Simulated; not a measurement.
# CsI (Fm-3m): equation of state

How stiff is CsI in PBE, and what volume does it want? The cell is scaled to several volumes.

Everything below comes from runs of the program. Logs are shortened: lines on timing, memory, paths and dates and some standing lists are left out, and cuts for length are marked.

### 1 The structure

Symmetry: Fm-3m, No. 225, cubic system. Conventional cell: a = 7.810 Å, b = 7.810 Å, c = 7.810 Å, α = 90.00°, β = 90.00°, γ = 90.00°. Around Cs (site symmetry m-3m) lie 6 I at 3.91 Å. I (site symmetry m-3m) is surrounded by 6 Cs at 3.91 Å.

The cell comes from a database or a generator and needn't be the stable form of this composition.

### 2 Single point, PBE, 55.98 Å³/atom (volume scaled by 0.94)

File input.yaml:

```yaml
crystal:
  lattice:
    - [0.0, 3.8253633479, 3.8253633479]
    - [3.8253633479, 0.0, 3.8253633479]
    - [3.8253633479, 3.8253633479, 0.0]
  atoms:
    - { symbol: Cs, position: [0.0, 0.0, 0.0] }
    - { symbol: I, position: [0.5, 0.5, 0.5] }
hamiltonian:
  xc: pbe
  pseudopotentials: { kind: paw }
kpoints:
  mp_grid: { grid: [6, 6, 6] }
scf:
  occupations: { method: fermi_dirac, width: 0.05 }
output:
  forces: true
  stress: true
  eigenvalues: true
```

Potentials or basis: built-in PAW.

Launch:

```
$ dft run input.yaml --threads 1 --pin off --max-ram 2560MiB --backend cpu --events-out ev --progress --plain --runs-dir out
```

What it wrote:

```text
Warning: RAYON_NUM_THREADS=1 ignored (pool sized by the plan → 1); use --threads N
Engine: dft, aarch64-unknown-linux-gnu
Pseudopotentials: kind: paw
Pseudopotential: Cs, paw, valence charge 9, recommended cutoff 420 eV (normal), Cs.paw
Pseudopotential: I, paw, valence charge 17, recommended cutoff 420 eV (normal), I.paw
Functional definition: PBE
  parameter kappa = 0.804
  parameter beta = 0.06672455060314922
  exchange = pbe_x(kappa = kappa, mu = beta*pi^2/3)
  correlation = pbe_c(beta = beta)
Crystal: 2 atoms, lattice volume = 111.956 Å³
Basis set: ecut = 420 eV, 2133 PW (Γ), exchange–correlation on 80×80×80 points (8 copies of the dense FFT grid, shifted against one another)
Bands: 17, of which v1, the nominal top of the filled ones, is band 13 counted from 1 (12 counted from 0)
Symmetry: 48 space group operations
Space group: Fm-3m (ITA 225), of the structure as read, at distance tolerance 4.8e-5 Å
k-points: 16 of 216
Non-local potential: Cs, projectors of the file, l = 0: 3, l = 1: 2, l = 2: 2, l = 3: 2
Non-local potential: I, projectors of the file, l = 0: 2, l = 1: 2, l = 2: 2, l = 3: 2
PAW form: soft (Blöchl's): semilocal exchange-correlation on the pseudo side does not see the compensation charge
PAW one-centre angular grid: Cs, 194 points (default); XC on 64 Gauss nodes
PAW one-centre angular grid: I, 590 points (default); XC on 64 Gauss nodes
Initial density: superposition of atomic densities (neutral atoms: chi_scale 0, normalization atom), corrected by the library's trained network
Initial wavefunctions: pseudopotential atomic-orbital guess
Functional: x = pbe(κ = 0.804, μ = 0.2195149727645171), c = pbe(β = 0.06672455060314922)
SCF iter   1: F=—  HF=-13186.795151 eV  |F-HF|=—  |Δ(HF+E_count)|=         —  Δρ=2.43e-4  dr2=8.07e-5  ethr=1.77e-3  ⟨swp⟩=7.8  Hψ=1584  notcnv=0
preconditioner: auto → none  [insulator: Δε(μ)=4.044 eV  Ē_g=10.829 eV  σ=0.050 eV  W_gap=1.00  n_scr=14 (ndim 8)  ℏωp=13.1 eV  f_vac=0.163  D(μ)=0.00/eV (n_scr^D=0)  ε∞_Penn≈2.5]
SCF iter   2: F=—  HF=-13186.795653 eV  |F-HF|=—  |Δ(HF+E_count)|=   5.01e-4  Δρ=1.42e-4  dr2=3.40e-5  ethr=3.10e-7  ⟨swp⟩=3.2  Hψ=729  notcnv=0
SCF iter   3: F=—  HF=-13186.795727 eV  |F-HF|=—  |Δ(HF+E_count)|=   7.46e-5  Δρ=8.97e-5  dr2=2.11e-5  ethr=1.31e-7  ⟨swp⟩=2.4  Hψ=486  notcnv=0
SCF iter   4: F=—  HF=-13186.795720 eV  |F-HF|=—  |Δ(HF+E_count)|=   7.68e-6  Δρ=1.86e-5  dr2=7.54e-7  ethr=8.10e-8  ⟨swp⟩=2.6  Hψ=454  notcnv=0
iter 5 did not close the SCF: its close was put off for the readings that it lacked (scf_convergence_deferred on its scf_iter line)
SCF iter   5: F=-13186.795720 eV  HF=-13186.795720 eV  |F-HF|=2.34e-8  |Δ(HF+E_count)|=   2.21e-7  Δρ=2.58e-6  dr2=1.83e-8  ethr=2.90e-9  ⟨swp⟩=2.6  Hψ=487  notcnv=0
SCF iter   6: F=-13186.795720 eV  HF=-13186.795720 eV  |F-HF|=8.57e-10  |Δ(HF+E_count)|=   3.37e-8  Δρ=8.44e-7  dr2=2.27e-9  ethr=7.03e-11  ⟨swp⟩=3.8  Hψ=1243  notcnv=0
SCF 1 converged in 6 iterations: F = -13186.795720 eV  dr2 = 2.27e-9
SCF converged after 6 iterations
Free energy (F): -13186.795720 eV
Harris-Foulkes:  -13186.795720 eV  (|F-HF|=8.57e-10)
Internal energy: -13186.795720 eV  (E = F + TS)
E sigma→0 (E₀):  -13186.795720 eV
Fermi energy:    4.319915 eV
--- Per-component energies (eV) ---
  E_band       = -470.009265
  E_kinetic    = 331.856276
  E_local      = -2676.019146  (includes V_loc(G=0)·N_el)
  E_nonlocal   = -59.959380
  E_hartree    = 1314.384353
  E_xc         = -302.987546
  E_vxc        = -255.818650  (∫ρ·V_xc dr)
  E_paw        = -9883.844895  (= ΣΔE_a)
  E_vpaw       = -438.834870  (= ΣTr[D̂ρ^β])
  E_aug_tail   = -0.000011  (compensation charges beyond the density's cutoff)
  E_ewald      = -1910.225371
  E_smearing   = -0.000000  (= −TS)
  E_closure    = 0.000000  (closes the sum)
  Σ components = -13186.795720   (vs F -13186.795720, Δ=0.00e0)
--- Forces (eV/Å), atoms counted from 1 ---
  atom   1  Cs    -0.00000000     0.00000000     0.00000000
  atom   2  I      0.00000000     0.00000000     0.00000000
  max |Σ_I F_I| component: 6.59e-29 eV/Å
--- Stress (GPa, compression-positive) ---
        0.801014       0.000000      -0.000000
       -0.000000       0.801014      -0.000000
        0.000000       0.000000       0.801014
  P = ⅓ Tr σ = 0.8010 GPa (8.010 kbar)
--- Band table (eV; the first three rows and the last of 16) ---
  k-point 0: bands = ["-40.3431", "-40.3431", "-40.3410", "-40.3410", "-40.3410", "-17.5998", "-8.0145", "-4.4095", "-4.4095", "-4.4095", "2.2238", "2.2238", "2.2238", "6.2625", "7.8965", "7.8965", "7.8965"]
  k-point 1: bands = ["-40.3431", "-40.3431", "-40.3410", "-40.3410", "-40.3410", "-17.5971", "-8.0283", "-4.4102", "-4.4102", "-4.3942", "1.9628", "2.1206", "2.1206", "6.8223", "7.8731", "8.1656", "8.1656"]
  k-point 2: bands = ["-40.3431", "-40.3431", "-40.3410", "-40.3410", "-40.3410", "-17.5918", "-8.0557", "-4.4114", "-4.4114", "-4.3638", "1.5443", "1.9318", "1.9318", "7.7845", "8.2926", "8.9205", "8.9205"]
  k-point 15: bands = ["-40.3431", "-40.3431", "-40.3410", "-40.3410", "-40.3410", "-17.5862", "-8.0008", "-4.5833", "-4.5222", "-4.4103", "1.8414", "1.9680", "2.0613", "7.2620", "8.8068", "8.8404", "9.4470"]
```

Run time: 1.7 s. Hardware: 1 thread of Arm Neoverse V2, shared host; peak memory 0.36 GiB.

What came out:

| Quantity | Value |
| --- | --- |
| Free energy | -13186.7957 eV |
| Pressure | 0.8 GPa |
| Band gap on the k mesh | 4.04 eV, direct |

Caveat: spin-orbit coupling is left out, which moves the levels of the heavy elements.

### 3 Single point, PBE, 57.17 Å³/atom (volume scaled by 0.96)

Changes to input.yaml since step 2:

```diff
@@ -2,5 +2,5 @@
   lattice:
-    - [0.0, 3.8253633479, 3.8253633479]
-    - [3.8253633479, 0.0, 3.8253633479]
-    - [3.8253633479, 3.8253633479, 0.0]
+    - [0.0, 3.852303414, 3.852303414]
+    - [3.852303414, 0.0, 3.852303414]
+    - [3.852303414, 3.852303414, 0.0]
   atoms:
@@ -19 +19,5 @@
   eigenvalues: true
+  write_density: true
+  write_potential: true
+  elf: true
+  volumetric_format: npy
```

Potentials or basis: built-in PAW.

Launch:

```
$ dft run input.yaml --threads 1 --pin off --max-ram 2560MiB --backend cpu --events-out ev --progress --plain --runs-dir out
```

It took 2.3 s on 1 thread of Arm Neoverse V2, shared host; peak memory 0.37 GiB.

Results (log left out):

* Free energy: -13186.8058 eV
* Pressure: 0.6 GPa
* Band gap on the k mesh: 3.99 eV, direct

Caveat: spin-orbit coupling is left out, which moves the levels of the heavy elements.

### 4 Single point, PBE, 58.36 Å³/atom (volume scaled by 0.98)

File input.yaml:

```yaml
crystal:
  lattice:
    - [0.0, 3.8788718633, 3.8788718633]
    - [3.8788718633, 0.0, 3.8788718633]
    - [3.8788718633, 3.8788718633, 0.0]
  atoms:
    - { symbol: Cs, position: [0.0, 0.0, 0.0] }
    - { symbol: I, position: [0.5, 0.5, 0.5] }
hamiltonian:
  xc: pbe
  pseudopotentials: { kind: paw }
kpoints:
  mp_grid: { grid: [6, 6, 6] }
scf:
  occupations: { method: fermi_dirac, width: 0.05 }
output:
  forces: true
  stress: true
  eigenvalues: true
```

Launch:

```
$ dft run input.yaml --threads 1 --pin off --max-ram 2560MiB --backend cpu --events-out ev --progress --plain --runs-dir out
```

Run time: 1.8 s. Hardware: 1 thread of Arm Neoverse V2, shared host; peak memory 0.36 GiB.

The run converged. Its results:

| Item | Value |
| --- | --- |
| Free energy | -13186.8124 eV |
| Pressure | 0.3 GPa |
| Band gap on the k mesh | 3.95 eV, direct |

Caveat: spin-orbit coupling is left out, which moves the levels of the heavy elements.

### 5 Single point, PBE, 59.55 Å³/atom

Changes to input.yaml since step 4:

```diff
@@ -2,5 +2,5 @@
   lattice:
-    - [0.0, 3.8788718633, 3.8788718633]
-    - [3.8788718633, 0.0, 3.8788718633]
-    - [3.8788718633, 3.8788718633, 0.0]
+    - [0.0, 3.905081252, 3.905081252]
+    - [3.905081252, 0.0, 3.905081252]
+    - [3.905081252, 3.905081252, 0.0]
   atoms:
```

Launch:

```
$ dft run input.yaml --threads 1 --pin off --max-ram 2560MiB --backend cpu --events-out ev --progress --plain --runs-dir out
```

Wall time 1.8 s (1 thread of Arm Neoverse V2, shared host); peak memory 0.36 GiB.

Results (log left out):

- Free energy: -13186.8161 eV
- Pressure: 0.1 GPa
- Band gap on the k mesh: 3.91 eV, direct

Caveat: spin-orbit coupling is left out, which moves the levels of the heavy elements.

### 6 Single point, PBE, 60.74 Å³/atom (volume scaled by 1.02)

Changes to input.yaml since step 5:

```diff
@@ -2,5 +2,5 @@
   lattice:
-    - [0.0, 3.905081252, 3.905081252]
-    - [3.905081252, 0.0, 3.905081252]
-    - [3.905081252, 3.905081252, 0.0]
+    - [0.0, 3.9309434709, 3.9309434709]
+    - [3.9309434709, 0.0, 3.9309434709]
+    - [3.9309434709, 3.9309434709, 0.0]
   atoms:
@@ -19 +19,5 @@
   eigenvalues: true
+  write_density: true
+  write_potential: true
+  elf: true
+  volumetric_format: npy
```

Potentials or basis: built-in PAW.

Launch:

```
$ dft run input.yaml --threads 1 --pin off --max-ram 2560MiB --backend cpu --events-out ev --progress --plain --runs-dir out
```

What it wrote:

```text
Warning: RAYON_NUM_THREADS=1 ignored (pool sized by the plan → 1); use --threads N
[... 9 set-up lines as earlier in the session ...]
Crystal: 2 atoms, lattice volume = 121.484 Å³
Basis set: ecut = 420 eV, 2421 PW (Γ), exchange–correlation on 80×80×80 points (8 copies of the dense FFT grid, shifted against one another)
Bands: 17, of which v1, the nominal top of the filled ones, is band 13 counted from 1 (12 counted from 0)
[... 1 set-up line as earlier in the session ...]
Space group: Fm-3m (ITA 225), of the structure as read, at distance tolerance 5.0e-5 Å
k-points: 16 of 216
[... 8 set-up lines as earlier in the session ...]
SCF iter   1: F=—  HF=-13186.816230 eV  |F-HF|=—  |Δ(HF+E_count)|=         —  Δρ=2.76e-4  dr2=1.25e-4  ethr=1.77e-3  ⟨swp⟩=8.2  Hψ=1602  notcnv=0
preconditioner: auto → none  [insulator: Δε(μ)=3.872 eV  Ē_g=10.725 eV  σ=0.050 eV  W_gap=1.00  n_scr=14 (ndim 8)  ℏωp=12.6 eV  f_vac=0.200  D(μ)=0.00/eV (n_scr^D=0)  ε∞_Penn≈2.4]
SCF iter   2: F=—  HF=-13186.816883 eV  |F-HF|=—  |Δ(HF+E_count)|=   6.53e-4  Δρ=1.59e-4  dr2=4.69e-5  ethr=4.82e-7  ⟨swp⟩=3.1  Hψ=729  notcnv=0
SCF iter   3: F=—  HF=-13186.817012 eV  |F-HF|=—  |Δ(HF+E_count)|=   1.28e-4  Δρ=8.70e-5  dr2=2.89e-5  ethr=1.80e-7  ⟨swp⟩=2.2  Hψ=421  notcnv=0
SCF iter   4: F=—  HF=-13186.817001 eV  |F-HF|=—  |Δ(HF+E_count)|=   1.13e-5  Δρ=2.44e-5  dr2=1.86e-6  ethr=1.11e-7  ⟨swp⟩=2.0  Hψ=384  notcnv=0
SCF iter   5: F=—  HF=-13186.817000 eV  |F-HF|=—  |Δ(HF+E_count)|=   4.43e-7  Δρ=1.18e-5  dr2=3.81e-7  ethr=7.14e-9  ⟨swp⟩=2.9  Hψ=491  notcnv=0
SCF iter   6: F=-13186.817000 eV  HF=-13186.817000 eV  |F-HF|=1.86e-9  |Δ(HF+E_count)|=   1.70e-8  Δρ=3.36e-6  dr2=2.63e-8  ethr=3.85e-10  ⟨swp⟩=10.9  Hψ=1962  notcnv=0
SCF 1 converged in 6 iterations: F = -13186.817000 eV  dr2 = 2.63e-8
SCF converged after 6 iterations
Free energy (F): -13186.817000 eV
Harris-Foulkes:  -13186.817000 eV  (|F-HF|=1.86e-9)
Internal energy: -13186.817000 eV  (E = F + TS)
E sigma→0 (E₀):  -13186.817000 eV
Fermi energy:    3.660585 eV
--- Per-component energies (eV) ---
  E_band       = -485.427795
  E_kinetic    = 331.025250
  E_local      = -2762.615888  (includes V_loc(G=0)·N_el)
  E_nonlocal   = -60.042413
  E_hartree    = 1350.133821
  E_xc         = -302.588648
  E_vxc        = -255.268716  (∫ρ·V_xc dr)
  E_paw        = -9883.809961  (= ΣΔE_a)
  E_vpaw       = -438.798764  (= ΣTr[D̂ρ^β])
  E_aug_tail   = -0.000004  (compensation charges beyond the density's cutoff)
  E_ewald      = -1858.919157
  E_smearing   = -0.000000  (= −TS)
  E_closure    = 0.000000  (closes the sum)
  Σ components = -13186.817000   (vs F -13186.817000, Δ=0.00e0)
--- Forces (eV/Å), atoms counted from 1 ---
  atom   1  Cs    -0.00000000     0.00000000     0.00000000
  atom   2  I      0.00000000     0.00000000     0.00000000
  max |Σ_I F_I| component: 3.66e-29 eV/Å
--- Stress (GPa, compression-positive) ---
       -0.019733      -0.000000       0.000000
        0.000000      -0.019733      -0.000000
       -0.000000      -0.000000      -0.019733
  P = ⅓ Tr σ = -0.0197 GPa (-0.197 kbar)
--- Band table (eV; the first three rows and the last of 16) ---
  k-point 0: bands = ["-40.8880", "-40.8880", "-40.8863", "-40.8863", "-40.8863", "-18.3367", "-8.5211", "-5.1342", "-5.1342", "-5.1342", "1.6473", "1.6473", "1.6473", "5.5119", "7.3238", "7.3238", "7.3238"]
  k-point 1: bands = ["-40.8879", "-40.8879", "-40.8863", "-40.8863", "-40.8863", "-18.3350", "-8.5298", "-5.1351", "-5.1351", "-5.1251", "1.4249", "1.5652", "1.5652", "6.0236", "7.2901", "7.5714", "7.5714"]
  k-point 2: bands = ["-40.8880", "-40.8880", "-40.8863", "-40.8863", "-40.8863", "-18.3318", "-8.5470", "-5.1368", "-5.1368", "-5.1070", "1.0642", "1.4129", "1.4129", "7.0242", "7.5521", "8.2621", "8.2621"]
  k-point 15: bands = ["-40.8880", "-40.8879", "-40.8863", "-40.8863", "-40.8863", "-18.3282", "-8.5059", "-5.2577", "-5.2143", "-5.1374", "1.3230", "1.3898", "1.4842", "6.7175", "8.0077", "8.1093", "8.6244"]
```

Wall time 3.3 s (1 thread of Arm Neoverse V2, shared host); peak memory 0.37 GiB.

What came out:

```
Free energy            : -13186.8170 eV
Pressure               : 0.0 GPa
Band gap on the k mesh : 3.86 eV, direct
```

Caveat: spin-orbit coupling is left out, which moves the levels of the heavy elements.

### 7 Single point, PBE, 61.93 Å³/atom (volume scaled by 1.04)

Changes to input.yaml since step 6:

```diff
@@ -2,5 +2,5 @@
   lattice:
-    - [0.0, 3.9309434709, 3.9309434709]
-    - [3.9309434709, 0.0, 3.9309434709]
-    - [3.9309434709, 3.9309434709, 0.0]
+    - [0.0, 3.9564697931, 3.9564697931]
+    - [3.9564697931, 0.0, 3.9564697931]
+    - [3.9564697931, 3.9564697931, 0.0]
   atoms:
```

Launch:

```
$ dft run input.yaml --threads 1 --pin off --max-ram 2560MiB --backend cpu --events-out ev --progress --plain --runs-dir out
```

It took 2.4 s on 1 thread of Arm Neoverse V2, shared host; peak memory 0.37 GiB.

Results (log left out):

| Quantity | Value |
| --- | --- |
| Free energy | -13186.8156 eV |
| Pressure | -0.2 GPa |
| Band gap on the k mesh | 3.83 eV, direct |

Caveat: spin-orbit coupling is left out, which moves the levels of the heavy elements.

### 8 Single point, PBE, 63.12 Å³/atom (volume scaled by 1.06)

File input.yaml:

```yaml
crystal:
  lattice:
    - [0.0, 3.9816709171, 3.9816709171]
    - [3.9816709171, 0.0, 3.9816709171]
    - [3.9816709171, 3.9816709171, 0.0]
  atoms:
    - { symbol: Cs, position: [0.0, 0.0, 0.0] }
    - { symbol: I, position: [0.5, 0.5, 0.5] }
hamiltonian:
  xc: pbe
  pseudopotentials: { kind: paw }
kpoints:
  mp_grid: { grid: [6, 6, 6] }
scf:
  occupations: { method: fermi_dirac, width: 0.05 }
output:
  forces: true
  stress: true
  eigenvalues: true
```

Launch:

```
$ dft run input.yaml --threads 1 --pin off --max-ram 2560MiB --backend cpu --events-out ev --progress --plain --runs-dir out
```

Wall time 1.8 s (1 thread of Arm Neoverse V2, shared host); peak memory 0.37 GiB.

The run converged. Its results:

```
Free energy            : -13186.8120 eV
Pressure               : -0.3 GPa
Band gap on the k mesh : 3.79 eV, direct
```

Caveat: spin-orbit coupling is left out, which moves the levels of the heavy elements.

### 9 Equation of state, PBE

Potentials or basis: built-in PAW.

No new run: the results of the series are fitted here.

What came out:

```
Equilibrium volume                      : 60.60 Å³/atom
Bulk modulus                            : 8.2 GPa
Pressure derivative of the bulk modulus : 5.1
```

Energy against volume, from the lowest point:
```
volume (Å³/atom)  energy (meV/atom)
          55.978              10.64
          57.169               5.61
          58.360               2.29
          59.551               0.47
          60.742               0.00
          61.933               0.72
          63.124               2.49
```

The run has no spin-orbit coupling, so splittings on Cs, I are missing.
